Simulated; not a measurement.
A first try at relaxations under a series of pressures of SrBr₂, space group P4_2/mnm, using the program through its Python package.

`srbr2_compress.py`
```python
'''Volume and enthalpy of SrBr2 against pressure.'''

import dft
import numpy as np

def edges_and_angles(cell):
    cell = np.asarray(cell)
    a, b, c = np.linalg.norm(cell, axis=1)
    cosines = cell[1] @ cell[2] / (b * c), cell[0] @ cell[2] / (a * c), cell[0] @ cell[1] / (a * b)
    return (a, b, c, *np.degrees(np.arccos(cosines)))

xtal = (
    dft.Lattice.of((7.108186, 0.0, 0.0), (0.0, 7.108186, 0.0), (0.0, 0.0, 4.675604))
    .atom('Sr', (0.0, 0.0, 0.0))
    .atom('Sr', (0.5, 0.5, 0.5))
    .atom('Br', (0.303848, 0.303848, 0.0))
    .atom('Br', (0.696152, 0.696152, 0.0))
    .atom('Br', (0.196152, 0.803848, 0.5))
    .atom('Br', (0.803848, 0.196152, 0.5))
)

calculation = (
    xtal.calculation()
    .functional('LDA')
    .basis(470)
    .kpoints(4, 4, 4, center='gamma')
    .occupations(dft.OccupationsMethod.FIXED)
)

# H = F + PV, with 1 GPa A^3 = 1/160.21766 eV
rows = []
for pressure in [-2, 0, 2, 5, 10]:
    result = calculation.relax(cell=True, pressure=pressure, force_tolerance=1e-09, max_steps=30).run()
    cell = result.lattice.cell_ang
    n_atoms = len(result.lattice.sites)
    volume = abs(np.linalg.det(cell)) / n_atoms
    enthalpy = result.report['free_energy_ev'] / n_atoms + pressure * volume / 160.21766
    rows.append((pressure, volume, enthalpy, *edges_and_angles(cell)))
    print(f'{pressure} GPa done: {volume:.4f} A^3/atom')

print(' P (GPa)  V (A^3/atom)  H (eV/atom)     a       b       c')
for row in rows:
    print('{:8.1f} {:12.4f} {:14.5f} {:7.4f} {:7.4f} {:7.4f}'.format(*row[:6]))
p, v = np.array([row[0] for row in rows], float), np.array([row[1] for row in rows])
print('mean bulk modulus between rows (GPa):', np.round(-np.diff(p) / np.diff(np.log(v)), 1))
```

`python srbr2_compress.py` gives:
```text
Traceback (most recent call last):
  File "srbr2_compress.py", line 33, in <module>
    result = calculation.relax(cell=True, pressure=pressure, force_tolerance=1e-09, max_steps=30).run()
  ...
dft.NonConvergedError: variable-cell relaxation did not converge after 30 steps: max|allowed force component| = 3.48e-8 eV/Å (threshold 1.0e-9), largest principal stress residual = 1.62e-7 GPa on the free part of the cell (threshold 5.0e-2). Raise `relax.max_steps` over both its present limit and 30, loosen the thresholds, or start from a cell closer to the target (`relax.cell.p_target` or `relax.cell.sigma_target`). Where this run's directory can be resumed (`checkpoint.write`), a resume goes on for up to `relax.max_steps` more
The last result that the run could keep is in <dir> where next_state_free_energy_ev on a file's second line is a number, the run has left its state, where lower_state_in_no_save there is true it has gone on to a lower one that no save has, where lower_state_not_kept there is true it has shown a lower one that it does not keep, where withdrawn there is true it has taken that telling back, where relaxation_convergence_pending there is true the relaxation had not been seen to end on it, where checkpoint_pending there is true a resume need not go on from it, and where ended_on there is non_converged, with further_exchange_loops ahead (goes_on_to, as later_telling there has it, where it stands), the run gives no result, that one neither; one whose goes_on_to is unconverged_end is of a structure not shown to be relaxed.
```
(Library frames cut from the traceback.)

What is wrong, and how is it mended?

The fault: force tolerance out of reach. The change:

```diff
--- before
+++ after
@@ -32,3 +32,3 @@
 for pressure in [-2, 0, 2, 5, 10]:
-    result = calculation.relax(cell=True, pressure=pressure, force_tolerance=1e-09, max_steps=30).run()
+    result = calculation.relax(cell=True, pressure=pressure, force_tolerance=0.02, max_steps=30).run()
     cell = result.lattice.cell_ang
```

After the fix:

`python srbr2_compress.py` gives:
```text
-2 GPa done: 39.4793 A^3/atom
0 GPa done: 36.2122 A^3/atom
2 GPa done: 34.0922 A^3/atom
5 GPa done: 31.8258 A^3/atom
10 GPa done: 29.2334 A^3/atom
 P (GPa)  V (A^3/atom)  H (eV/atom)     a       b       c
    -2.0      39.4793    -2946.57253  7.1366  7.1366  4.6509
     0.0      36.2122    -2946.10193  6.9035  6.9035  4.5590
     2.0      34.0922    -2945.66390  6.7516  6.7516  4.4874
     5.0      31.8258    -2945.04814  6.5649  6.5649  4.4308
    10.0      29.2334    -2944.09817  6.3286  6.3286  4.3793
mean bulk modulus between rows (GPa): [23.2 33.2 43.6 58.8]
```

Reading the output:
- Absolute energies stand on the zero of these potentials, so only differences at equal settings mean something.
- At a fixed pressure a relaxation lowers the enthalpy F + PV, while F alone can rise.
- The structure comes from a database of computed cells and needn't be a stable or known phase.
- Symmetry holds the cell in this phase, whether or not it is the stable one at each pressure.
- Finished in 2.7 min on 1 thread of Arm Neoverse V2, with other jobs on the host, peak memory 0.53 GiB.
